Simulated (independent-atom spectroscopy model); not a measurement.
**SnSb₂Te₄: electron backscattering and penetration**

Material: SnSb₂Te₄, density 6.48 g/cm³ (from a cell in the Crystallography Open Database). Simulated by single-scattering Monte Carlo in a thick homogeneous target (6000 tracks per energy, so values carry statistical noise): Dirac partial-wave elastic cross sections of free atoms and continuous slowing down by the Joy-Luo formula, without straggling or secondary electrons. Tracks are followed down to 3 % of the beam energy or 100 eV, whichever is larger.

Beam tilt 0° from the normal.

```csv
beam (keV),backscatter coefficient,mean exit energy / beam energy,depth holding 99 % of tracks (nm),median deposition depth (nm),radius holding 90 % of exits (nm)
10,0.40,0.74,500,150,270
20,0.40,0.75,1500,450,790
50,0.41,0.74,6700,1900,3800
```

Run: 2.4 s of CPU time on 1 thread of Intel(R) Xeon(R) Processor @ 2.60GHz (shared host), peak memory 0.87 GiB.
